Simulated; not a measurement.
A plane-wave DFT run (scalar-relativistic PAW potentials unless the input names others): input and command.

```yaml
crystal:
  lattice:
    - [2.7341, 0.0, 0.0]
    - [-1.36705, 2.3678000565, 0.0]
    - [0.0, 0.0, 4.3197]
  atoms:
    - { symbol: Os, position: [0.3333333333, 0.6666666667, 0.25] }
    - { symbol: Os, position: [0.6666666667, 0.3333333333, 0.75] }
basis:
  ecutwfc: 30
kpoints:
  mp_grid: { grid: [18, 18, 10] }
hamiltonian:
  xc: pbe
scf:
  occupations: { method: gaussian, width: 0.1 }
  max_iter: 75
output:
  forces: true
  eigenvalues: true
  stress: true
```

```bash
dft run input.yaml --threads 1 --pin off --max-ram 2560MiB --backend cpu --events-out ev --progress --plain --runs-dir out
```

Question: Will this input run?

Answer: The program refuses it, because of a cutoff far too low (basis.ecutwfc: 420 → 30). With the sound run's settings it is accepted.

Abridged log:
```
Error: inconsistent input (basis.ecutwfc, kpoints): the smallest per-k basis holds n_pw = 7 plane waves (k-point 60, counted from 0 among those solved) but the deck needs at least 17 band(s) per channel, and no run solves more bands than the smallest per-k basis has plane waves; raise basis.ecutwfc until the smallest per-k basis, which caps the automatic band count, holds at least 17 plane waves
```